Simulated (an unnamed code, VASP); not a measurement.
HfSi: VASP beside the unnamed code

```
Hf Si
1.0
     3.86794    0.00000    0.00000
     0.00000    6.69947    0.00000
     0.00000    0.00000    5.26442
Hf Si
4 4
Direct
  0.25000 0.32599 0.37192
  0.75000 0.67401 0.62808
  0.75000 0.17401 0.87192
  0.25000 0.82599 0.12808
  0.25000 0.45680 0.86076
  0.75000 0.54320 0.13924
  0.75000 0.04320 0.36076
  0.25000 0.95680 0.63924
```

Change from the starting cell: band edges of the strained film's bulk.

Alike in both runs: task single point; functional PBE; k mesh 9 × 5 × 7; occupations gaussian, width 0.1 eV; no spin polarisation.

|  | VASP | unnamed code |
| --- | --- | --- |
| version | VASP 6.6.1 | unnamed code |
| potentials or method | VASP PAW PBE potentials, release 64 (Hf_pv, Si) | scalar-relativistic, plane waves, PAW |
| plane-wave cutoff (eV) | 520 | 420 |
| valence electrons in the cell | 56 | 120 |

|  | VASP | unnamed code | unnamed code less VASP |
| --- | --- | --- | --- |
| gap on the k mesh at the Fermi level (eV) | none | none | - |
| pressure (GPa) | 0.9 | 1.1 | +0.24 |
| largest component of the traceless stress (GPa) | 3.65 | 3.62 | -0.035 |
| rms of the force components (eV/Å) | 0.005 | 0.001 | -0.0031 |

Atom by atom the forces differ by 0.004 eV/Å (rms over components). A gap of «none» marks a metal or a gap that the smearing closes. The functional is the same, so the differences come from potentials, cutoffs and numerics. The two sets of potentials don't hold the same shells in valence.

Spin-orbit coupling is left out, which matters for the levels of Hf.

Cost of the runs:

|  | VASP | unnamed code |
| --- | --- | --- |
| wall time | not given | 10 s |
| run on | 1 core | 8 threads |
| processor | Intel Xeon 6975P-C (Granite Rapids) | AMD EPYC (Zen 3) |
| launch command | `mpirun -np 1 vasp_std > vasp.out` | `dft run input.yaml --threads 8 --pin off --max-ram 20480MiB --backend cpu --events-out ev --progress --plain --runs-dir out` |

Each time is that of a single run on a host shared with other jobs, which can slow it. A time includes anything else that the run computed. The unnamed code was a development build.
